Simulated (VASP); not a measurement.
Input of a VASP 6.6.1 run:

File INCAR:

```
ALGO = Normal
EDIFF = 1E-7
ENCUT = 520
GGA = PS
ISIF = 2
ISMEAR = -1
LASPH = T
LCHARG = F
LREAL = F
LWAVE = F
NBANDS = 18
NELM = 100
PREC = Accurate
SIGMA = 0.05
```

File KPOINTS:

```
k-points
0
Gamma
  8 8 8
```

The input POSCAR:

```
TiPd
1.0
    3.1800000000      0.0000000000      0.0000000000
    0.0000000000      3.1800000000      0.0000000000
    0.0000000000      0.0000000000      3.1800000000
Pd Ti
1 1
Direct
   -0.0124700000      0.0034690000      0.0022850000
    0.5112770000      0.4998440000      0.5009190000
```

Potentials or basis: VASP PAW PBE potentials, release 64 (Pd, Ti_sv).

The run is started by

```bash
$ cat potpaw_PBE.64/Pd/POTCAR potpaw_PBE.64/Ti_sv/POTCAR > POTCAR
$ mpirun -np 1 vasp_std > vasp.out
```

Task: What does it give for the pressure?

Result: -6.7 GPa.

Task: Estimate the largest force.

Result: 0.210 eV/Å.

Task: Estimate the band gap on the k mesh.

Result: None (metal or under the smearing width).

Forces in eV/Å, atoms in the order of the input:
```
Pd   0.208 -0.032 -0.012
Ti  -0.208  0.032  0.012
```

Caveat: the PAW data sets were made with another functional, which shifts forces and pressure a little.

Cost: the PBEsol single point behind this (2 atoms in its input) took 82 s of wall time on one MPI rank of Intel Xeon Platinum 8259CL (Skylake/Cascade Lake). The host was shared with other jobs, which can slow a run.
